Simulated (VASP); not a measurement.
Runs of VASP 6.6.1 on Li2Se. Symmetry: Fm-3m, No. 225, cubic system. The conventional cell has a = 6.005 Å, b = 6.005 Å, c = 6.005 Å, α = 90.00°, β = 90.00°, γ = 90.00°. Se (site symmetry m-3m) is surrounded by 8 Li at 2.60 Å. Around Li (site symmetry -43m) lie 4 Se at 2.60 Å. 

```tsv
task	level	k mesh	smearing	grid for exact exchange (PRECFOCK)	exchange at q = 0	share of exact exchange	mesh quality	gap on the mesh (eV)
band structure	r2SCAN-EpsX	4 × 4 × 4	fermi-dirac 0.05 eV	Fast	truncated	0.2298	coarse	(a)
band structure	HSE03	4 × 4 × 4	fermi-dirac 0.05 eV	Fast	-	-	coarse	3.65
single point	PBE	8 × 8 × 8	gaussian 0.018 eV	-	-	-	not flagged	2.97
single point	PBE	8 × 8 × 8	gaussian 0.023 eV	-	-	-	not flagged	2.97
```

Alike in all rows: potentials or basis VASP PAW PBE potentials, release 64 (Se, Li_sv); no spin polarisation; cell as given; cutoff (eV) 520.

Problem. Fill in the values left out.

Solution. (a) 4.70.

Caveats: some runs use coarse meshes.

A k mesh can miss the band edges, and the runs leave out spin-orbit coupling on Se.

Time and hardware: 4 timed runs behind this (inputs of 3 atoms) took 7 s to 21 min of wall time each, on one MPI rank of AMD EPYC 7R13 (Zen 3) or Intel Xeon 6975P-C (Granite Rapids). The hosts were shared, so the times are rough.
